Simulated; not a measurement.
## Which way does BeCl2 + ZnF2 ⇌ BeF2 + ZnCl2 run?

Plane-wave DFT with scalar-relativistic PAW potentials, cutoff 420 eV, Γ-centred meshes chosen by cell and gap, Gaussian smearing with energies taken to zero width. Every cell was relaxed (cell and atoms) in a run of its own, within the symmetry of its start. Functional: PBE.

Total energies hold large constants for each element; a whole number of eV per atom of each element is taken off below, which cancels in a balanced reaction.

| compound | lowest structure computed | structures tried | V (Å³/atom) | gap on mesh (eV) | E (eV per formula unit, common shift removed) |
| --- | --- | --- | --- | --- | --- |
| BeCl2 | Ibam | 7 | 29.74 | 6.24 | -5.0799 |
| ZnF2 | P4_2/mnm | 7 | 12.19 | 3.52 | -6.0977 |
| BeF2 | P6_222 | 5 | 12.58 | 8.10 | -8.7043 |
| ZnCl2 | I-42d | 8 | 28.84 | 4.09 | -4.5030 |

Problem. Work out the reaction energy at 0 K.

Solution. ΔE = E(BeF2) + E(ZnCl2) − E(BeCl2) − E(ZnF2) = -2.030 eV, or -196 kJ per mole of reaction (-338 meV/atom). The right side is lower: Be takes F and Zn takes Cl. All four are computed as solids; where they are solids at ordinary conditions entropy changes little. A lower structure that wasn't tried would shift the value, and mixed crystals may lie lower than either side.

Each cell of BeCl2 holds chains, and where no dispersion correction was added their binding is poorly described.

Time and hardware: 4 timed runs behind this (PBE cell relaxation; inputs of 6 to 9 atoms) took 20 to 74 s of wall time each, on one thread of various AMD EPYC and Intel Xeon processors. Launch command: `dft run input.yaml --threads 1 --pin off --max-ram 2560MiB --backend cpu --events-out ev --progress --plain --runs-dir out`. The hosts were shared, and the program was a development build.
